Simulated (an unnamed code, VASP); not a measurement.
# YV6Sn6 in two plane-wave programs

Aim: how closely do two programs agree when they are given the same cell, functional and k mesh? The two relaxations start from unlike cells of this crystal (the structure described is the unnamed code's start), so only their ends are compared.

Calculated with the unnamed code; plane waves, with VASP 6.6.1 beside it; PBEsol.

### Step 1. Starting point

The structure is hexagonal, space group P6/mmm (No. 191). The conventional cell has a = 5.479 Å, b = 5.479 Å, c = 9.229 Å, α = 90.00°, β = 90.00°, γ = 120.00°. Y has 8 Sn at 3.04 to 3.16 Å nearest. V has 4 V at 2.74 Å and 6 Sn at 2.79 to 2.84 Å nearest. Sn has 6 V at 2.84 Å and 1 Y at 3.04 Å and 1 Sn at 3.14 Å nearest. Sn has 6 V at 2.81 Å nearest. Nearest to Sn lie 6 V at 2.79 Å and 3 Sn at 3.16 Å and 3 Y at 3.16 Å. Farther neighbours are not listed.

As a file:

```cif
data_structure
_symmetry_space_group_name_H-M 'P6/mmm'
_symmetry_Int_Tables_number 191
_cell_length_a 5.4788
_cell_length_b 5.4788
_cell_length_c 9.2287
_cell_angle_alpha 90.000
_cell_angle_beta 90.000
_cell_angle_gamma 120.000
_cell_volume 239.91
loop_
_atom_site_label
_atom_site_type_symbol
_atom_site_symmetry_multiplicity
_atom_site_Wyckoff_symbol
_atom_site_fract_x
_atom_site_fract_y
_atom_site_fract_z
_atom_site_occupancy
Y1 Y 1 a 0.00000 0.00000 0.00000 1
V1 V 6 i 0.50000 0.00000 0.75139 1
Sn1 Sn 2 e 0.00000 0.00000 0.67029 1
Sn2 Sn 2 d 0.33333 0.66667 0.50000 1
Sn3 Sn 2 c 0.33333 0.66667 0.00000 1
```

### Step 2. VASP: relaxation of cell and atoms, PBEsol

The relaxed volume is the usual yardstick between codes: in a stiff, nearly cubic crystal its relative difference is about their pressure difference at one cell divided by the bulk modulus.

Lines of VASP's logs that name or quote its potential files are left out.

The input, INCAR:

```
SYSTEM = YV6Sn6
PREC = Accurate
ENCUT = 500
EDIFF = 1E-07
NELM = 120
ISMEAR = 0
SIGMA = 0.1
LREAL = .FALSE.
ALGO = Normal
GGA = PS
NBANDS = 107
LASPH = .TRUE.
LORBIT = 11
LWAVE = .FALSE.
LCHARG = .FALSE.
ISIF = 3
IBRION = 2
NSW = 80
EDIFFG = -0.005
GGA_COMPAT = .FALSE.
NELMIN = 4
KPAR = 4
```

The input, POSCAR:

```
YV6Sn6
1.0
    5.4379375089      0.0000000043      0.0000000000
   -2.7189692470      4.7093924538      0.0000000000
    0.0000000000      0.0000000000      9.1345184768
Y V Sn
1 6 6
Direct
    0.0000000000      0.0000000000      0.0000000000
    0.5000000000      0.0000000000      0.7514449406
    0.0000000000      0.5000000000      0.7514449406
    0.5000000000      0.5000000000      0.7514449406
    0.5000000000      0.0000000000      0.2485550594
    0.0000000000      0.5000000000      0.2485550594
    0.5000000000      0.5000000000      0.2485550594
    0.0000000000      0.0000000000      0.6693036446
    0.0000000000      0.0000000000      0.3306963555
    0.3333333333      0.6666666667      0.5000000000
    0.6666666667      0.3333333333      0.5000000000
    0.3333333333      0.6666666667      0.0000000000
    0.6666666667      0.3333333333      0.0000000000
```

The input, KPOINTS:

```
Automatic mesh
0
Gamma
6 6 4
0 0 0
```

Potentials, in the order of the species: Y_sv, V_sv and Sn_d (PBE family, release 64).

On the command line:

```sh
> mpirun -np 4 vasp_std
```

Numbers of over 12 decimals in the logs are rounded to 6 here.

The log of the run:

```text
[banner, memory and clock lines left out]
running    4 mpi-ranks, on    1 nodes
 distrk:  each k-point on    1 cores,    4 groups
 distr:  one band on    1 cores,    1 groups

 POSCAR found type information on POSCAR Y V Sn
 POSCAR found :  3 types and      13 ions
|                                                                             |
|               ----> ADVICE to this user running VASP <----                  |
|                                                                             |
|     You enforced a specific xc type in the INCAR file but a different       |
|     [... a line on the potential file left out ...]
|     I HOPE YOU KNOW WHAT YOU ARE DOING!                                     |
|                                                                             |

 LDA part: xc-table for (Slater+PW92), standard interpolation
 POSCAR, INCAR and KPOINTS ok, starting setup
 FFT: planning ... GRIDC
 FFT: planning ... GRID_SOFT
 FFT: planning ... GRID
 WAVECAR not read
 entering main loop
       N       E                     dE             d eps       ncg     rms          rms(c)
DAV:   1     0.293670948051E+04    0.29367E+04   -0.80177E+04  4622   0.244E+03
DAV:   2     0.388168981475E+03   -0.25485E+04   -0.24920E+04  4494   0.780E+02
DAV:   3    -0.576830128268E+02   -0.44585E+03   -0.42235E+03  4494   0.291E+02
DAV:   4    -0.103252621894E+03   -0.45570E+02   -0.43819E+02  6017   0.893E+01
DAV:   5    -0.105281526861E+03   -0.20289E+01   -0.20186E+01  6876   0.176E+01    0.557E+01
DAV:   6    -0.100278632887E+03    0.50029E+01   -0.11225E+02  6001   0.375E+01    0.200E+01
DAV:   7    -0.965602330186E+02    0.37184E+01   -0.64146E+01  5509   0.304E+01    0.238E+01
DAV:   8    -0.938712300140E+02    0.26890E+01   -0.11653E+01  5045   0.125E+01    0.910E+00
DAV:   9    -0.939021435143E+02   -0.30914E-01   -0.16464E+00  6284   0.350E+00    0.489E+00
DAV:  10    -0.939052138024E+02   -0.30703E-02   -0.19552E-01  5747   0.188E+00    0.142E+00
DAV:  11    -0.938913782468E+02    0.13836E-01   -0.37036E-02  6161   0.919E-01    0.652E-01
DAV:  12    -0.938904710680E+02    0.90718E-03   -0.49794E-03  6020   0.275E-01    0.218E-01
DAV:  13    -0.938900604262E+02    0.41064E-03   -0.13335E-03  5766   0.132E-01    0.156E-01
DAV:  14    -0.938900043359E+02    0.56090E-04   -0.27319E-04  6052   0.565E-02    0.405E-02
DAV:  15    -0.938900044992E+02   -0.16330E-06   -0.24221E-05  6401   0.194E-02    0.319E-02
DAV:  16    -0.938900021910E+02    0.23082E-05   -0.31547E-06  5884   0.744E-03    0.113E-02
DAV:  17    -0.938900011304E+02    0.10606E-05   -0.20637E-06  5518   0.588E-03    0.106E-03
DAV:  18    -0.938900010769E+02    0.53467E-07   -0.16642E-07  3436   0.176E-03
   1 F= -.93890001E+02 E0= -.93877773E+02  d E =-.938900E+02
 curvature:   0.00 expect dE= 0.000E+00 dE for cont linesearch  0.000E+00
 trial: gam= 0.00000 g(F)=  0.170E-05 g(S)=  0.603E-04 ort = 0.000E+00 (trialstep = 0.100E+01)
 search vector abs. value=  0.620E-04
 bond charge predicted
       N       E                     dE             d eps       ncg     rms          rms(c)
DAV:   1    -0.938918074427E+02   -0.18063E-02   -0.35753E-02  5369   0.123E+00    0.401E-01
DAV:   2    -0.938912439872E+02    0.56346E-03   -0.16917E-02  5258   0.555E-01    0.290E-01
DAV:   3    -0.938900806124E+02    0.11634E-02   -0.51321E-03  5386   0.284E-01    0.812E-02
DAV:   4    -0.938899938821E+02    0.86730E-04   -0.54726E-04  5518   0.111E-01    0.467E-02
DAV:   5    -0.938899949257E+02   -0.10436E-05   -0.38329E-05  6433   0.210E-02    0.381E-02
DAV:   6    -0.938899949881E+02   -0.62395E-07   -0.12393E-05  5982   0.143E-02    0.124E-02
DAV:   7    -0.938899956305E+02   -0.64239E-06   -0.36369E-06  6107   0.721E-03    0.489E-03
DAV:   8    -0.938899960950E+02   -0.46449E-06   -0.59581E-07  5009   0.351E-03    0.288E-03
DAV:   9    -0.938899962947E+02   -0.19971E-06   -0.16773E-07  3840   0.146E-03    0.779E-04
DAV:  10    -0.938899962892E+02    0.54824E-08   -0.38611E-08  2465   0.128E-03
   2 F= -.93889996E+02 E0= -.93877779E+02  d E =0.478771E-05
 trial-energy change:    0.000005  1 .order    0.000001   -0.000062    0.000064
 step:   0.4476(harm=  0.4919)  dis= 0.00005  next Energy=   -93.890015 (dE=-0.135E-04)
 bond charge predicted
       N       E                     dE             d eps       ncg     rms          rms(c)
DAV:   1    -0.938905721996E+02   -0.57590E-03   -0.10909E-02  5355   0.681E-01    0.221E-01
DAV:   2    -0.938904020162E+02    0.17018E-03   -0.51999E-03  5243   0.308E-01    0.161E-01
DAV:   3    -0.938900501216E+02    0.35189E-03   -0.15670E-03  5375   0.157E-01    0.446E-02
DAV:   4    -0.938900200969E+02    0.30025E-04   -0.16705E-04  5525   0.613E-02    0.259E-02
DAV:   5    -0.938900186553E+02    0.14417E-05   -0.11319E-05  6132   0.116E-02    0.212E-02
DAV:   6    -0.938900165818E+02    0.20735E-05   -0.37073E-06  5382   0.791E-03    0.672E-03
DAV:   7    -0.938900151386E+02    0.14432E-05   -0.11362E-06  5475   0.414E-03    0.272E-03
DAV:   8    -0.938900147873E+02    0.35127E-06   -0.15334E-07  3277   0.199E-03    0.170E-03
DAV:   9    -0.938900146718E+02    0.11554E-06   -0.96478E-08  3216   0.109E-03    0.523E-04
DAV:  10    -0.938900146799E+02   -0.81054E-08   -0.24826E-08  2400   0.969E-04
   3 F= -.93890015E+02 E0= -.93877792E+02  d E =-.136030E-04
 curvature:  -0.24 expect dE=-0.569E-06 dE for cont linesearch -0.139E-06
 trial: gam=-0.05819 g(F)=  0.123E-05 g(S)=  0.110E-05 ort = 0.594E-05 (trialstep = 0.890E+00)
 search vector abs. value=  0.185E-05
 reached required accuracy - stopping structural energy minimisation
```

OUTCAR, selected parts (step 2):

```text
ion  position               nearest neighbor table
   1  0.000  0.000  0.000-   8 3.02   9 3.02  13 3.14  12 3.14  13 3.14  12 3.14  13 3.14  12 3.14
                             2 3.54   2 3.54   5 3.54   5 3.54   4 3.54   7 3.54   4 3.54   7 3.54
   2  0.500  0.000  0.751-   3 2.72   3 2.72   4 2.72   4 2.72  12 2.76  13 2.76  10 2.78  11 2.78
                             8 2.82   8 2.82   1 3.54   1 3.54
   3  0.000  0.500  0.751-   4 2.72   4 2.72   2 2.72   2 2.72  12 2.76  13 2.76  10 2.78  11 2.78
                             8 2.82   8 2.82   1 3.54   1 3.54
   4  0.500  0.500  0.751-   3 2.72   3 2.72   2 2.72   2 2.72  12 2.76  13 2.76  10 2.78  11 2.78
                             8 2.82   8 2.82   1 3.54   1 3.54
   5  0.500  0.000  0.249-   6 2.72   6 2.72   7 2.72   7 2.72  12 2.76  13 2.76  10 2.78  11 2.78
                             9 2.82   9 2.82   1 3.54   1 3.54
   6  0.000  0.500  0.249-   7 2.72   7 2.72   5 2.72   5 2.72  12 2.76  13 2.76  10 2.78  11 2.78
                             9 2.82   9 2.82   1 3.54   1 3.54
   7  0.500  0.500  0.249-   6 2.72   6 2.72   5 2.72   5 2.72  12 2.76  13 2.76  10 2.78  11 2.78
                             9 2.82   9 2.82   1 3.54   1 3.54
   8  0.000  0.000  0.669-   2 2.82   2 2.82   4 2.82   4 2.82   3 2.82   3 2.82   1 3.02   9 3.09
                            10 3.50  11 3.50  10 3.50  11 3.50  11 3.50  10 3.50
   9  0.000  0.000  0.331-   5 2.82   5 2.82   7 2.82   7 2.82   6 2.82   6 2.82   1 3.02   8 3.09
                            10 3.50  11 3.50  10 3.50  11 3.50  11 3.50  10 3.50
  10  0.333  0.667  0.500-   3 2.78   6 2.78   4 2.78   7 2.78   2 2.78   5 2.78  11 3.14  11 3.14
                            11 3.14   9 3.50   8 3.50   9 3.50   8 3.50   9 3.50   8 3.50
  11  0.667  0.333  0.500-   3 2.78   6 2.78   4 2.78   7 2.78   2 2.78   5 2.78  10 3.14  10 3.14
                            10 3.14   9 3.50   8 3.50   9 3.50   8 3.50   9 3.50   8 3.50
  12  0.333  0.667  0.000-   3 2.76   6 2.76   4 2.76   7 2.76   2 2.76   5 2.76  13 3.14   1 3.14
                             1 3.14  13 3.14  13 3.14   1 3.14
  13  0.667  0.333  0.000-   3 2.76   6 2.76   4 2.76   7 2.76   2 2.76   5 2.76  12 3.14   1 3.14
                             1 3.14  12 3.14  12 3.14   1 3.14

  LATTYP: Found a hexagonal cell.
 ALAT       =     5.4379375089
 C/A-ratio  =     1.6797762868

 Subroutine GETGRP returns: Found 24 space group operations
 (whereof 24 operations were pure point group operations)

The static configuration has the point symmetry D_6h.

 Found     21 irreducible k-points:

   k-points           NKPTS =     21   k-points in BZ     NKDIM =     21   number of bands    NBANDS=    107

   dimension x,y,z NGX =    40 NGY =   40 NGZ =   70
   dimension x,y,z NGXF=    80 NGYF=   80 NGZF=  140

   ENCUT  =  500.0 eV  36.75 Ry    6.06 a.u.   9.91  9.91 16.65*2*pi/ulx,y,z

   NELECT =     173.0000    total number of electrons

 k-points in reciprocal lattice and weights: Automatic mesh
   0.00000000  0.00000000  0.00000000       0.007
   0.16666667  0.00000000  0.00000000       0.042
   0.33333333 -0.00000000  0.00000000       0.042
   0.50000000 -0.00000000  0.00000000       0.021
   0.16666667  0.16666667  0.00000000       0.042
   0.33333333  0.16666667  0.00000000       0.083
   0.33333333  0.33333333  0.00000000       0.014
   0.00000000  0.00000000  0.25000000       0.014
   0.16666667  0.00000000  0.25000000       0.083
[...]
0.33333333  0.16666667  0.50000000       0.083
   0.33333333  0.33333333  0.50000000       0.014

 average (electrostatic) potential at core
       1 -30.1197       2 -70.3946       3 -70.3946       4 -70.3946       5 -70.3946
       6 -70.3946       7 -70.3946       8 -96.3635       9 -96.3635      10 -96.6573
      11 -96.6573      12 -96.5811      13 -96.5811

 E-fermi :   9.7054

 k-point     1 :       0.0000    0.0000    0.0000
  band No.  band energies     occupation
    ...
     83       8.6257      2.00000
     84       8.6258      2.00000
     85       8.7417      2.00000
     86       8.8468      2.00000
     87       8.8468      2.00000
     88      10.1142      0.00000
     89      10.1142      0.00000
     90      10.8742      0.00000
     91      10.9618      0.00000
     92      11.0687      0.00000
    ...

 k-point     2 :       0.1667    0.0000    0.0000
  band No.  band energies     occupation
    ...
     83       8.6414      2.00000
     84       8.6981      2.00000
     85       8.7126      2.00000
     86       9.0253      2.00000
     87       9.0561      2.00000
     88      10.1285      0.00000
     89      10.1955      0.00000
     90      10.8132      0.00000
     91      10.8173      0.00000
     92      10.8878      0.00000
    ...

 k-point     3 :       0.3333   -0.0000    0.0000
  band No.  band energies     occupation
    ...
     83       8.9025      2.00000
     84       9.0361      2.00000
     85       9.2427      2.00000
     86       9.3511      2.00000
     87       9.4569      1.99956
     88      10.0351      0.00000
     89      10.1273      0.00000
     90      10.4096      0.00000
     91      10.4199      0.00000
     92      10.5755      0.00000
    ...

  Total       -0.0100700     -0.0100701      0.0096729      0.0000000     -0.0000000      0.0000000
  in kB       -0.0689942     -0.0689942      0.0662731      0.0000000     -0.0000000      0.0000000
  external PRESSURE =      -0.0239051 kB  Pullay stress =       0.0000000 kB

  energy-cutoff  :      500.00
  volume of cell :      233.85
      direct lattice vectors                 reciprocal lattice vectors
     5.437182079  0.000000004  0.000000000     0.183918799  0.106185578  0.000000000
    -2.718591532  4.708738233 -0.000000000    -0.000000000  0.212371117 -0.000000000
    -0.000000000  0.000000000  9.133795349    -0.000000000  0.000000000  0.109483513

 POSITION                                       TOTAL-FORCE (eV/Angst)
 -----------------------------------------------------------------------------------
      0.00000      0.00000      0.00000        -0.000000      0.000000      0.000000
      2.71859      0.00000      6.86350         0.000000      0.000000     -0.001385
     -1.35930      2.35437      6.86350         0.000000     -0.000000     -0.001385
      1.35930      2.35437      6.86350         0.000000     -0.000000     -0.001385
      2.71859      0.00000      2.27029        -0.000000      0.000000      0.001385
      4.07789      2.35437      2.27029        -0.000000      0.000000      0.001385
      1.35930      2.35437      2.27029        -0.000000      0.000000      0.001385
     -0.00000      0.00000      6.11323         0.000000      0.000000     -0.002649
      5.43718      0.00000      3.02056        -0.000000      0.000000      0.002649
     -0.00000      3.13916      4.56690         0.000000     -0.000000      0.000000
      2.71859      1.56958      4.56690        -0.000000      0.000000      0.000000
     -0.00000      3.13916     -0.00000        -0.000000      0.000000      0.000000
      2.71859      1.56958      0.00000         0.000000      0.000000      0.000000
 -----------------------------------------------------------------------------------
    total drift:                                0.000000     -0.000000     -0.000000

  FREE ENERGIE OF THE ION-ELECTRON SYSTEM (eV)
  ---------------------------------------------------
  free  energy   TOTEN  =       -93.8900146799 eV

  energy  without entropy=      -93.8655692444  energy(sigma->0) =      -93.87779196

 reached required accuracy - stopping structural energy minimisation

 total charge
# of ion       s       p       d       f       tot
--------------------------------------------------
    1        2.171   6.377   1.140   0.031   9.719
    2        2.254   6.197   3.086   0.000  11.536
    3        2.254   6.197   3.086   0.000  11.536
    4        2.254   6.197   3.086   0.000  11.536
    5        2.254   6.197   3.086   0.000  11.536
    6        2.254   6.197   3.086   0.000  11.536
    7        2.254   6.197   3.086   0.000  11.536
    8        1.129   1.327  10.013   0.000  12.469
    9        1.129   1.327  10.013   0.000  12.469
   10        1.155   1.286  10.029   0.000  12.471
   11        1.155   1.286  10.029   0.000  12.471
   12        1.132   1.438  10.033   0.000  12.603
   13        1.132   1.438  10.033   0.000  12.603
--------------------------------------------------
tot         22.525  51.660  79.805   0.031 154.022

[... 3 further parts left out ...]
```

CONTCAR:

```
YV6Sn6
   1.00000000000000
     5.4371820794641321    0.0000000043778148    0.0000000000000000
    -2.7185915321457350    4.7087382325000551   -0.0000000000000000
    -0.0000000000000000    0.0000000000000000    9.1337953486553687
  Y               V               Sn
     1     6     6
Direct
     0.0000000000000000    0.0000000000000000    0.0000000000000000
     0.5000000000000000    0.0000000000000000    0.7514401470741271
     0.0000000000000000    0.5000000000000000    0.7514401470741271
     0.5000000000000000    0.5000000000000000    0.7514401470741271
     0.5000000000000000    0.0000000000000000    0.2485598529258730
     1.0000000000000000    0.5000000000000000    0.2485598529258730
     0.5000000000000000    0.5000000000000000    0.2485598529258730
     0.0000000000000000    0.0000000000000000    0.6692981951549229
     1.0000000000000000    0.0000000000000000    0.3307018049450788
     0.3333333332999970    0.6666666667000030    0.5000000000000000
     0.6666666667000030    0.3333333332999970    0.5000000000000000
     0.3333333332999970    0.6666666667000030    0.0000000000000000
     0.6666666667000030    0.3333333332999970    0.0000000000000000
```

This run has no spin polarisation, so a moment on V, if there is one, isn't seen. Its electron count is odd, so without a moment it is a metal by construction. The run keeps the 24 symmetry operations of its start, so it cannot find a distortion of lower symmetry.

(Continued in part 2 of 2.)

[Lines on the potential files, build, host, timing and source positions are cut from VASP's logs without a mark.]

[Logs are printed without paths, hosts, clocks, repeated set-up lines and the standing remarks that a program may print on its own settings, such as how far it seeks lower states.]

[Hosts, paths, dates, database ids (printed as entryN), source tags and the programs' standing remarks are cut or masked in the printed files.]

[VASP runs that did not converge can be left out without a line of their own.]
